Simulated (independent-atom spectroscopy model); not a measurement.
Simulated without chemical shifts from Dirac-Slater cross sections, dipole angular factors and TPP-2M paths; analyser transmission is flat. The TPP-2M gap parameter is set to 0, which shortens the paths if the solid is an insulator. At this photon energy non-dipole terms are ignored and TPP-2M is extrapolated. Listed are full shells bound by more than 14 eV, with kinetic energy above 150 eV and area above 1 % of the strongest (a doublet is listed only if both partners pass the cuts on binding and kinetic energy, and then whole if its stronger partner passes 1 %); Auger lines and the 2s levels of N, O and F are left out, and shallow levels are bands in real solids. Conditions: photon energy 9251.7 eV, 45° between source and analyser; density 8.837 g/cm³.

Question: Every element of the compound shows at least one peak. Which elements are present, and in what ratio?

```csv
binding energy (eV),relative intensity
40.4,1.2
41.9,0.84
58.9,1.0
59.9,0.55
101.0,2.2
103.3,8.0
169.4,4.1
573.0,7.1
583.4,5.1
778.1,7.2
793.2,3.9
820.8,25.1
870.8,14.6
925.1,14.1
1006.0,17.5
4341.0,100.0
4612.0,56.7
4939.0,49.4
7709.0,49.8
```

In this model the signal per atom, relative to the largest, is 1.00 for the peak at 4341.0, 0.498 for the peak at 7709.0.

Answer: CoTe. Assignments: 40.4 Te 4d5/2, 41.9 Te 4d3/2, 58.9 Co 3p3/2, 59.9 Co 3p1/2, 101.0 Co 3s, 103.3 Te 4p, 169.4 Te 4s, 573.0 Te 3d5/2, 583.4 Te 3d3/2, 778.1 Co 2p3/2, 793.2 Co 2p1/2, 820.8 Te 3p3/2, 870.8 Te 3p1/2, 925.1 Co 2s, 1006.0 Te 3s, 4341.0 Te 2p3/2, 4612.0 Te 2p1/2, 4939.0 Te 2s, 7709.0 Co 1s. Intensity over signal per atom gives Te 100.0/1.00 ≈ 100, Co 49.8/0.498 ≈ 100, in the ratio 1 : 1.
